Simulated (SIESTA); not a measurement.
TaC under changes of volume

One of the cells (10.985 Å³/atom); the others are scaled copies at fixed shape and fractional positions:

```
CELL_PARAMETERS angstrom
0.00000 2.22300 2.22300
2.22300 0.00000 2.22300
2.22300 2.22300 0.00000
ATOMIC_POSITIONS crystal
Ta 0.00000 0.00000 0.00000
C 0.50000 0.50000 0.50000
```

```yaml
Program: SIESTA 5.4.2
Functional: PBE
Potentials_or_basis: PseudoDojo 0.4 standard (PBE files, fully relativistic)
Basis: DZP (energy shift 0.002 Ry)
Grid_cutoff: 800 Ry
Energy_shift: 0.002 Ry
k_mesh: 8 × 8 × 8
Occupations: fermi-dirac, width 0.05 eV
Spin: non-collinear spin, zero start, spin-orbit coupling
Starting_moments: "[[0.0, 0.0, 0.0], [0.0, 0.0, 0.0]] μB"
```

```tsv
volume (Å³/atom)	energy over the lowest point (meV/atom)	pressure (GPa)
10.326	?	?
10.546	49.94	24.2
10.766	22.60	15.8
10.985	6.21	8.2
11.205	0.00	1.0
11.425	3.01	-5.3
11.645	14.39	-11.2
```

**Question.** What does the run at 10.326 Å³/atom give?

**Answer.** Energy over the lowest point 89.29 meV/atom; pressure 33.4 GPa.

Worked out: A Birch-Murnaghan fit of order 3 (a polynomial in V^(-2/3)) to the other rows has its minimum at 11.24 Å³/atom with B0 = V·E''(V) = 339 GPa and B' = 3.6. It gives 89.50 meV/atom at 10.326 Å³/atom, against the run's 89.29, and -dE/dV = 33.5 GPa, against 33.4.

Energies are extrapolated to zero smearing.

Caveats: semicore shells carry a single zeta, which can move pressures by several GPa and volumes by a few percent; the basis of atomic orbitals isn't converged, which shifts pressures, moduli and gaps.

Time and hardware: 7 timed runs behind this (PBE single point with spin-orbit coupling; inputs of 2 atoms) needed 4 to 5.4 min of wall time each (median 4.7 min), on one thread of Arm Neoverse V1. Launch command of the longest: `siesta < TaC.fdf > TaC.out 2>&1`. The hosts were shared with other jobs, which can slow a run.
